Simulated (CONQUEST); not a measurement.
SiOs:

```
Os Si
1.0
     2.93779    0.00000    0.00000
     0.00000    2.93779    0.00000
     0.00000    0.00000    2.93779
Os Si
1 1
Direct
  0.00000 0.00000 0.00000
  0.50000 0.50000 0.50000
```

The cell comes from a database or a generator and needn't be the stable form of this composition.

```yaml
Program: CONQUEST 1.3
Task: single point
Functional: PBEsol
Potentials_or_basis: PseudoDojo NC PBEsol, DZP, grid cutoff 120 Ha
k_mesh: 9 × 9 × 9
Occupations: fermi-dirac, width 0.05 eV
Spin: no spin polarisation
```

On this cell: pressure 5.4 GPa; largest force zero by symmetry; band gap on the k mesh none (metal or under the smearing width).

The same run follows on a disturbed copy (atoms moved at random, drawn with an rms of 0.05 Å):

```
Os Si
1.0
     2.93779    0.00000    0.00000
     0.00000    2.93779    0.00000
     0.00000    0.00000    2.93779
Os Si
1 1
Direct
  0.02408 0.98813 0.99650
  0.49858 0.48734 0.49561
```

Problem. What does the disturbed cell give?

Solution. The energy (extrapolated to zero smearing) moves by +8.7 meV/atom; pressure 6.1 GPa; largest force 0.495 eV/Å; band gap on the k mesh none (metal or under the smearing width).

Forces in eV/Å, atoms in the order of the input:
```
Os  -0.494 -0.018 -0.025
Si   0.487  0.011  0.021
```

Stress tensor (GPa, compression positive):
```
 5.78  0.06  0.04
 0.06  6.23 -0.01
 0.04 -0.01  6.29
```

Caveats: the basis of atomic orbitals isn't converged, which shifts pressures, moduli and gaps.

Two timed runs behind this (PBEsol single point) needed 1.9 min of wall time each, on one thread of Intel Xeon Platinum 8259CL (Skylake/Cascade Lake). Launch command: `OMP_NUM_THREADS=1 Conquest`. The hosts were shared with other jobs, which can slow a run.
